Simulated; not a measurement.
The system is Cu3Pt.

```
Pt Cu
1.0
     3.71000    0.00000    0.00000
     0.00000    3.71000    0.00000
     0.00000    0.00000    3.71000
Pt Cu
1 3
Direct
  0.00871 0.99377 0.99237
  0.50309 0.50431 0.00551
  0.48735 0.00597 0.50376
  0.01087 0.50493 0.52404
```

The cell isn't the ideal one: atoms moved at random, drawn with an rms of 0.05 Å.

A run of the program on this cell left the log below. Logs are shortened: lines on timing, memory, paths and dates and some standing lists are left out, and cuts for length are marked.

```text
Warning: RAYON_NUM_THREADS=2 ignored (pool sized by the plan → 2); use --threads N
Engine: dft, aarch64-unknown-linux-gnu
Pseudopotentials: kind: paw
Pseudopotential: Pt, paw, valence charge 18, recommended cutoff 420 eV (normal), Pt.paw
Pseudopotential: Cu, paw, valence charge 19, recommended cutoff 420 eV (normal), Cu.paw
Functional definition: PBE
  parameter kappa = 0.804
  parameter beta = 0.06672455060314922
  exchange = pbe_x(kappa = kappa, mu = beta*pi^2/3)
  correlation = pbe_c(beta = beta)
Crystal: 4 atoms, lattice volume = 51.065 Å³
Basis set: ecut = 420 eV, 1021 PW (Γ), exchange–correlation on 50×50×50 points (8 copies of the dense FFT grid, shifted against one another)
Bands: 45, of which v1, the nominal top of the filled ones, is band 38 counted from 1 (37 counted from 0)
Symmetry: 1 space group operations
Space group: P1 (ITA 1), of the structure as read, at distance tolerance 3.7e-5 Å
k-points: 172 of 343 (time reversal used)
Non-local potential: Pt, projectors of the file, l = 0: 3, l = 1: 2, l = 2: 2, l = 3: 1
Non-local potential: Cu, projectors of the file, l = 0: 3, l = 1: 2, l = 2: 3, l = 3: 1
PAW form: soft (Blöchl's): semilocal exchange-correlation on the pseudo side does not see the compensation charge
PAW one-centre angular grid: Pt, 590 points (default); XC on 64 Gauss nodes
PAW one-centre angular grid: Cu, 590 points (default); XC on 64 Gauss nodes
Initial density: superposition of atomic densities (neutral atoms: chi_scale 0, normalization atom), corrected by the library's trained network
Initial wavefunctions: pseudopotential atomic-orbital guess
Functional: x = pbe(κ = 0.804, μ = 0.2195149727645171), c = pbe(β = 0.06672455060314922)
SCF iter   1: F=—  HF=-32398.982166 eV  |F-HF|=—  |Δ(HF+E_count)|=         —  Δρ=2.54e-3  dr2=2.49e-3  ethr=1.77e-3  ⟨swp⟩=6.0  Hψ=25623  notcnv=0  defer=24
preconditioner: auto → Kerker (q_TF=auto, 2.909 Å⁻¹)  [metal: Δε(μ)=0.002 eV  Ē_g=9.730 eV  σ=0.050 eV  W_gap=0.01  n_scr=18 (ndim 8)  ℏωp=34.1 eV  f_vac=0.000  D(μ)=2.37/eV (n_scr^D=18)]
SCF iter   2: F=—  HF=-32398.983057 eV  |F-HF|=—  |Δ(HF+E_count)|=   8.91e-4  Δρ=1.32e-3  dr2=6.44e-4  ethr=3.32e-6  ⟨swp⟩=2.0  Hψ=13336  notcnv=0  defer=58
SCF iter   3: F=—  HF=-32398.983101 eV  |F-HF|=—  |Δ(HF+E_count)|=   4.45e-5  Δρ=4.19e-4  dr2=6.22e-5  ethr=8.59e-7  ⟨swp⟩=2.1  Hψ=11177  notcnv=0  defer=58
SCF iter   4: F=—  HF=-32398.983094 eV  |F-HF|=—  |Δ(HF+E_count)|=   7.49e-6  Δρ=1.38e-4  dr2=5.94e-6  ethr=8.29e-8  ⟨swp⟩=2.1  Hψ=10476  notcnv=0  defer=58
SCF iter   5: F=—  HF=-32398.983094 eV  |F-HF|=—  |Δ(HF+E_count)|=   6.62e-7  Δρ=3.96e-5  dr2=9.62e-7  ethr=7.92e-9  ⟨swp⟩=2.0  Hψ=11661  notcnv=0  defer=58
SCF iter   6: F=-32398.983094 eV  HF=-32398.983094 eV  |F-HF|=2.14e-8  |Δ(HF+E_count)|=   1.18e-7  Δρ=1.12e-5  dr2=7.30e-8  ethr=1.33e-10  ⟨swp⟩=6.5  Hψ=34459  notcnv=0
SCF 1 converged in 6 iterations: F = -32398.983094 eV  dr2 = 7.30e-8
  greatest PAW one-centre occupation: 1.000 electrons in one spin orbital (limit 2), on the Pt atom at site 0 (counted from 0), in its partial waves of l = 0
SCF converged after 6 iterations
Free energy (F): -32398.983094 eV
Harris-Foulkes:  -32398.983094 eV  (|F-HF|=2.14e-8)
Internal energy: -32398.964833 eV  (E = F + TS)
E sigma→0 (E₀):  -32398.973964 eV
Entropy (-TS):   -0.018261 eV (-4.565 meV/atom)
Fermi energy:    18.181797 eV
--- Per-component energies (eV) ---
  E_band       = -1189.749950
  E_kinetic    = 1538.921918
  E_local      = -13862.160023  (includes V_loc(G=0)·N_el)
  E_nonlocal   = 1373.117973
  E_hartree    = 6029.864933
  E_xc         = -530.765607
  E_vxc        = -649.964853  (∫ρ·V_xc dr)
  E_paw        = -14445.585208  (= ΣΔE_a)
  E_vpaw       = -1649.391702  (= ΣTr[D̂ρ^β])
  E_aug_tail   = 0.001021  (compensation charges beyond the density's cutoff)
  E_ewald      = -12502.359839
  E_smearing   = -0.018261  (= −TS)
  E_closure    = 0.000000  (closes the sum)
  Σ components = -32398.983094   (vs F -32398.983094, Δ=0.00e0)
--- Forces (eV/Å), atoms counted from 1 ---
  atom   1  Pt    -0.57893024     0.46984503     0.92117807
  atom   2  Cu     0.21851992    -0.20763641     0.17197640
  atom   3  Cu     0.65744365    -0.01427872    -0.26463726
  atom   4  Cu    -0.29701877    -0.24794757    -0.82854813
  max |Σ_I F_I| component: 3.09e-5 eV/Å
--- Stress (GPa, compression-positive) ---
        3.503653      -0.071515      -0.338584
       -0.071515       4.098594       0.521690
       -0.338583       0.521690       3.897958
  P = ⅓ Tr σ = 3.8334 GPa (38.334 kbar)
--- Band table (eV; the first three rows and the last of 172) ---
  k-point 0: bands = ["-93.9992", "-93.9891", "-93.9845", "-79.7242", "-51.4002", "-51.3996", "-51.3966", "-51.3652", "-51.3624", "-51.3584", "-51.3440", "-51.3428", "-51.3421", "-33.9676", "-33.9633", "-33.9600", "8.9240", "12.7185", "12.7293", "13.5792", "13.5949", "13.6041", "13.8217", "15.4797", "15.4953", "15.5027", "16.3722", "16.3840", "16.8285", "16.9658", "16.9751", "16.9763", "17.4670", "17.4970", "18.0384", "18.0462", "18.0554", "20.0279", "20.0412", "20.0731", "25.2758", "26.9333", "26.9595", "29.7939", "29.8266"]
  k-point 1: bands = ["-93.9990", "-93.9890", "-93.9847", "-79.7242", "-51.3989", "-51.3983", "-51.3942", "-51.3651", "-51.3623", "-51.3586", "-51.3460", "-51.3442", "-51.3438", "-33.9682", "-33.9640", "-33.9603", "9.1781", "12.8269", "12.8460", "13.6520", "13.6767", "13.6920", "13.8885", "15.4161", "15.5465", "15.5575", "16.3098", "16.3916", "16.7028", "16.7074", "16.7690", "16.9657", "17.2869", "17.4028", "17.5703", "17.5883", "18.0465", "18.9716", "20.8542", "20.8628", "25.7506", "26.7089", "28.0527", "29.6305", "29.6535"]
  k-point 2: bands = ["-93.9984", "-93.9888", "-93.9855", "-79.7241", "-51.3960", "-51.3948", "-51.3873", "-51.3651", "-51.3617", "-51.3595", "-51.3529", "-51.3479", "-51.3464", "-33.9704", "-33.9650", "-33.9606", "9.9071", "12.9277", "13.1436", "13.8452", "13.9209", "13.9435", "14.1111", "15.2014", "15.7199", "15.7323", "15.9641", "16.0124", "16.1448", "16.4262", "16.5575", "16.6966", "16.9137", "17.0003", "17.0432", "17.2426", "17.5092", "18.0303", "22.4094", "22.4135", "26.0858", "26.2038", "28.2689", "28.2819", "28.9348"]
  k-point 171: bands = ["-93.9967", "-93.9908", "-93.9851", "-79.7241", "-51.3968", "-51.3836", "-51.3790", "-51.3752", "-51.3707", "-51.3595", "-51.3523", "-51.3496", "-51.3455", "-33.9702", "-33.9678", "-33.9632", "11.3851", "12.6528", "13.6738", "14.0321", "14.1557", "14.4107", "14.6457", "14.9575", "15.1317", "15.3222", "15.4940", "15.7203", "15.8989", "16.1457", "16.2762", "16.3119", "16.6944", "16.7718", "16.9543", "17.1376", "17.2839", "17.6475", "22.5712", "22.9369", "24.1709", "24.5991", "28.6842", "29.0873", "30.2142"]
```

Question: What input gives this log?

Answer: Single point with PBE, no spin polarisation. The files as run (others can give the same):

input.yaml
```yaml
crystal:
  lattice:
    - [3.71, 0.0, 0.0]
    - [0.0, 3.71, 0.0]
    - [0.0, 0.0, 3.71]
  atoms:
    - { symbol: Pt, position: [0.008713, -0.006233, -0.007631] }
    - { symbol: Cu, position: [0.503091, 0.504309, 0.005505] }
    - { symbol: Cu, position: [0.487351, 0.005967, 0.503761] }
    - { symbol: Cu, position: [0.010867, 0.504933, 0.524035] }
hamiltonian:
  xc: pbe
  pseudopotentials: { kind: paw }
kpoints:
  mp_grid: { grid: [7, 7, 7] }
scf:
  occupations: { method: fermi_dirac, width: 0.05 }
output:
  forces: true
  stress: true
  eigenvalues: true
```

Potentials or basis: built-in PAW.
Launch:
```bash
$ dft run input.yaml --threads 2 --pin off --max-ram 5120MiB --backend cpu --events-out ev --progress --plain --runs-dir out
```

The PBE single point behind this (4 atoms in its input) took 18 s of wall time on 2 threads of Arm Neoverse V1, with a peak memory of 0.52 GiB. The host was shared with other jobs. The program was a development build.
